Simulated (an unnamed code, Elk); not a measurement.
**Density of states of Ta**

```cif
data_structure
_symmetry_space_group_name_H-M 'Im-3m'
_symmetry_Int_Tables_number 229
_cell_length_a 3.3026
_cell_length_b 3.3026
_cell_length_c 3.3026
_cell_angle_alpha 90.000
_cell_angle_beta 90.000
_cell_angle_gamma 90.000
_cell_volume 36.02
loop_
_atom_site_label
_atom_site_type_symbol
_atom_site_symmetry_multiplicity
_atom_site_Wyckoff_symbol
_atom_site_fract_x
_atom_site_fract_y
_atom_site_fract_z
_atom_site_occupancy
Ta1 Ta 2 a 0.00000 0.00000 0.00000 1
```

The runs use the primitive cell with vectors (-1.651, 1.651, 1.651), (1.651, -1.651, 1.651), (1.651, 1.651, -1.651) Å, to which the k mesh refers.

The cell is COD entry 1541266, as deposited and not checked against the literature; nothing was relaxed.

Spin–orbit coupling is left out, though it moves levels of the heavy atoms by tenths of an eV or more.

Theory: DFT, PBE, all-electron APW+lo, Dirac cores, scalar-relativistic bands (Elk 11.2.3 with local patches).

The runs use a Γ-centred 12×12×12 k mesh, Fermi–Dirac smearing of 0.0544 eV, R·Kmax = 8 on the mean sphere radius, lmax = 10, no spin polarisation; the unnamed code's LAPW agrees with Elk's plain run of this crystal in finding no gap (where the two part, Elk's levels and gaps are left out).

States per eV and cell, averaged over 0.4 eV, from -7.8 to 6.6 eV, with energies (bin centres) from the Fermi level; empty bins are left out. The partial columns, the largest 3 alone, are parts inside the muffin-tin spheres by angular momentum, or the part between the spheres (interstitial), summed over atoms of an element.

```csv
E (eV),total,Ta d,interstitial,Ta p
-7.7,0.01,0.00,0.01,0.00
-7.4,0.04,0.00,0.02,0.00
-7.0,0.06,0.00,0.04,0.00
-6.6,0.08,0.00,0.05,0.00
-6.2,0.10,0.00,0.06,0.00
-5.8,0.13,0.00,0.07,0.01
-5.4,0.16,0.01,0.09,0.01
-5.0,0.20,0.02,0.11,0.01
-4.7,0.28,0.04,0.15,0.02
-4.3,0.51,0.13,0.25,0.02
-3.9,0.68,0.20,0.32,0.03
-3.5,0.79,0.28,0.36,0.04
-3.1,1.03,0.43,0.46,0.05
-2.7,0.98,0.44,0.42,0.05
-2.3,0.51,0.25,0.21,0.02
-2.0,0.36,0.18,0.15,0.02
-1.6,1.28,0.75,0.46,0.06
-1.2,1.79,1.07,0.61,0.08
-0.8,1.30,0.73,0.46,0.08
-0.4,1.58,0.84,0.57,0.13
0.0,1.63,0.88,0.58,0.14
0.4,0.98,0.55,0.33,0.08
0.7,0.48,0.25,0.17,0.05
1.1,0.26,0.14,0.09,0.03
1.5,0.26,0.18,0.07,0.01
1.9,0.40,0.28,0.10,0.01
2.3,0.64,0.44,0.16,0.02
2.7,0.81,0.57,0.19,0.02
3.1,1.01,0.73,0.22,0.02
3.4,1.10,0.83,0.22,0.02
3.8,1.08,0.84,0.20,0.02
4.2,1.06,0.84,0.18,0.01
4.6,1.47,1.20,0.22,0.02
5.0,2.13,1.73,0.30,0.04
5.4,1.16,0.89,0.19,0.04
5.8,0.62,0.44,0.11,0.04
6.1,0.55,0.39,0.10,0.04
6.5,0.46,0.33,0.08,0.03
```

Which of the resolved shells contributes most within 0.3 eV of the Fermi level?

Ta d, with 55 % of all states there; Ta p follows with 8 %.

Where is the centre of the filled Ta d states between -15 eV and the top of the filled states?

-1.64 eV from the Fermi level.

Wall time of the runs: unnamed code, 27 s. They ran on one thread (processor not recorded). The unnamed code was a development build.
